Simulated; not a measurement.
Geometry optimisation: input, command and trajectory.

```yaml
crystal:
  lattice:
    - [2.6721833173, 1.5427857576, 4.9430799332]
    - [-2.6721833173, 1.5427857576, 4.9430799332]
    - [0.0, -3.0855715151, 4.9430799333]
  atoms:
    - { symbol: Cd, position: [0.5, 0.5, 0.5] }
    - { symbol: Sn, position: [0.0, 0.0, 0.0] }
    - { symbol: F, position: [0.3773489037, 0.7683113992, 0.0883634061] }
    - { symbol: F, position: [0.0883634061, 0.3773489037, 0.7683113992] }
    - { symbol: F, position: [0.7683113992, 0.0883634061, 0.3773489037] }
    - { symbol: F, position: [0.6226510963, 0.2316886008, 0.9116365939] }
    - { symbol: F, position: [0.9116365939, 0.6226510963, 0.2316886008] }
    - { symbol: F, position: [0.2316886008, 0.9116365939, 0.6226510963] }
basis:
  ecutwfc: 420
kpoints:
  mp_grid: { grid: [6, 6, 6] }
hamiltonian:
  xc: pbe
  dispersion: d3bj
scf:
  occupations: { method: gaussian, width: 0.02 }
output:
  forces: true
  stress: true
  eigenvalues: true
  write_density: true
  write_potential: true
  elf: true
  volumetric_format: npy
relax:
  adjacent_minimum: "off"
  f_tol: 0.02
  max_steps: 70
  cell: { stress_tol: 0.1 }
```

```bash
dft run input.yaml --threads 2 --pin off --max-ram 5120MiB --backend cpu --events-out ev --progress --plain --runs-dir out
```

Level of theory: DFT PBE+D3(BJ), scalar-relativistic, plane waves, PAW.

Of 3 frames 3 are shown, positions in Å and forces in eV/Å; the SCF threshold varies from step to step. Steps run on the plane waves of an earlier cell, with a Pulay correction in the pressure. The basis is chosen afresh for the last frame, the zero of the energies, and can be on the way; energy and pressure step there, also at an unchanged geometry.

```xyz
8
Lattice="2.6722 1.5428 4.9431 -2.6722 1.5428 4.9431 0.0000 -3.0856 4.9431" Properties=species:S:1:pos:R:3:forces:R:3 pbc="T T T" step=1 free_energy_over_end_meV_per_atom=0.10 pressure_GPa=0.13
Cd    0.0000    0.0000    7.4146    0.0000    0.0000    0.0000
Sn    0.0000    0.0000    0.0000    0.0000    0.0000    0.0000
F    -1.0447    1.4949    6.0999   -0.0140   -0.0010    0.0010
F    -0.7722   -1.6522    6.0999    0.0070   -0.0110    0.0010
F     1.8169    0.1573    6.0999    0.0060    0.0120    0.0010
F     1.0447   -1.4949    8.7294    0.0140    0.0010   -0.0010
F     0.7722    1.6522    8.7294   -0.0070    0.0110   -0.0010
F    -1.8169   -0.1573    8.7294   -0.0060   -0.0120   -0.0010
8
Lattice="2.6726 1.5430 4.9604 -2.6726 1.5430 4.9604 0.0000 -3.0860 4.9604" Properties=species:S:1:pos:R:3:forces:R:3 pbc="T T T" step=2 free_energy_over_end_meV_per_atom=0.25 pressure_GPa=-0.02
Cd    0.0000    0.0000    7.4406    0.0000    0.0000    0.0000
Sn    0.0000    0.0000    0.0000    0.0000    0.0000    0.0000
F    -1.0481    1.4912    6.1214   -0.0010   -0.0060   -0.0020
F    -0.7674   -1.6533    6.1214    0.0050    0.0020   -0.0020
F     1.8155    0.1620    6.1214   -0.0050    0.0040   -0.0020
F     1.0481   -1.4912    8.7598    0.0010    0.0060    0.0020
F     0.7674    1.6533    8.7598   -0.0050   -0.0020    0.0020
F    -1.8155   -0.1620    8.7598    0.0050   -0.0040    0.0020
8
Lattice="2.6726 1.5430 4.9604 -2.6726 1.5430 4.9604 0.0000 -3.0860 4.9604" Properties=species:S:1:pos:R:3:forces:R:3 pbc="T T T" step=3 free_energy_over_end_meV_per_atom=0.00 pressure_GPa=0.01
Cd    0.0000    0.0000    7.4406    0.0000    0.0000    0.0000
Sn    0.0000    0.0000    0.0000    0.0000    0.0000    0.0000
F    -1.0481    1.4912    6.1214   -0.0010   -0.0060   -0.0020
F    -0.7674   -1.6533    6.1214    0.0050    0.0020   -0.0020
F     1.8155    0.1620    6.1214   -0.0050    0.0040   -0.0020
F     1.0481   -1.4912    8.7598    0.0010    0.0060    0.0020
F     0.7674    1.6533    8.7598   -0.0050   -0.0020    0.0020
F    -1.8155   -0.1620    8.7598    0.0050   -0.0040    0.0020
```

The run took 14 s on 2 threads of Intel(R) Xeon(R) CPU @ 2.60GHz (Ice Lake), with other jobs on the host, peak memory 0.6 GiB.